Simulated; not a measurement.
Space group Pm-3m (No. 221). a = 3.008 Å, b = 3.008 Å, c = 3.008 Å, α = 90.00°, β = 90.00°, γ = 90.00°
```json
{"atom": "Fe", "site": "1a", "symmetry": "m-3m", "x": "0.0000", "y": "0.0000", "z": "0.0000"}
{"atom": "Rh", "site": "1b", "symmetry": "m-3m", "x": "0.5000", "y": "0.5000", "z": "0.5000"}
```

Equation of state of this FeRh structure (not necessarily the ground state), with shape and atoms relaxed at each volume where symmetry leaves them free. It has no gap at any of these volumes. Theory: DFT PBE, scalar-relativistic, plane waves, PAW.

Plane waves to 420 eV, a k mesh through Γ of 14×14×14 on the computed 2-atom cell and Gaussian smearing (0.10 eV); collinear spin.

```csv
V (Å³/atom),E − E(largest V) (meV/atom),P (GPa)
11.979,83.23,33.63
12.387,10.59,23.26
12.796,-36.77,14.16
13.204,-62.75,6.48
13.612,-70.75,-0.02
14.021,-63.42,-5.52
14.429,-43.19,-10.10
14.974,0.00,-15.00
```

Fit a third-order Birch–Murnaghan equation to E(V).

V0 = 13.61 Å³/atom, B0 = 198 GPa, B0' = 4.6.

Only parallel moments were tried here.

Cost: 8 runs of about 2.5 core-minutes in all, on Arm Neoverse V1 (shared hosts).